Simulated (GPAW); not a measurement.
Ag3Au:

```xyz
4
Lattice="4.1111 0.0000 0.0000 0.0000 4.1111 0.0000 0.0000 0.0000 4.1111" Properties=species:S:1:pos:R:3 pbc="T T T"
Au    0.0000    0.0000    0.0000
Ag    2.0555    2.0555    0.0000
Ag    0.0000    2.0555    2.0555
Ag    2.0555    0.0000    2.0555
```

The cell comes from a database or a generator and needn't be the stable form of this composition.

- Program: GPAW 26.7.0
- Task: relaxation of cell and atoms
- Functional: PBEsol
- Potentials or basis: PAW data sets generated in the run's folder for this functional
- Cutoff: 600 eV
- Basis: pw
- k mesh: 6 × 6 × 6
- Occupations: fermi-dirac, width 0.05 eV
- Spin: no spin polarisation

At the start: pressure -4.1 GPa; volume 17.37 Å³/atom.

Question: Where does the relaxation end?

Answer: Over 4 steps the energy falls by 8.0 meV/atom and the volume is 16.78 Å³/atom (-3.4 %); space group Pm-3m (No. 221, to 0.05 Å).

Step by step:
| step | energy change (eV) | largest force (eV/Å) | pressure (GPa) | volume (Å³) |
| --- | --- | --- | --- | --- |
| 1 | 0.0000 | 0.0000 | -4.14 | 69.48 |
| 2 | -0.0081 | 0.0000 | -3.62 | 69.15 |
| 3 | -0.0319 | 0.0000 | 0.30 | 66.96 |
| 4 | -0.0320 | 0.0000 | -0.02 | 67.12 |

Final structure:
```cif
data_structure
_symmetry_space_group_name_H-M 'P 1'
_symmetry_Int_Tables_number 1
_cell_length_a 4.0640
_cell_length_b 4.0640
_cell_length_c 4.0640
_cell_angle_alpha 90.000
_cell_angle_beta 90.000
_cell_angle_gamma 90.000
_cell_volume 67.12
loop_
_atom_site_label
_atom_site_type_symbol
_atom_site_fract_x
_atom_site_fract_y
_atom_site_fract_z
_atom_site_occupancy
Au1 Au 0.00000 0.00000 0.00000 1
Ag1 Ag 0.50000 0.50000 0.00000 1
Ag2 Ag 0.00000 0.50000 0.50000 1
Ag3 Ag 0.50000 0.00000 0.50000 1
```

Caveat: with these Cu and Au data sets, volumes or pressures lay over 1.5 % or 2 GPa off other programs in two to four cells of ten; the real-space grid changes only in steps as the cell moves.

The PBEsol cell relaxation behind this (4 atoms in its input) needed 2 min on one thread of Intel Xeon Platinum 8488C (Sapphire Rapids). The host was shared, so the time is rough.
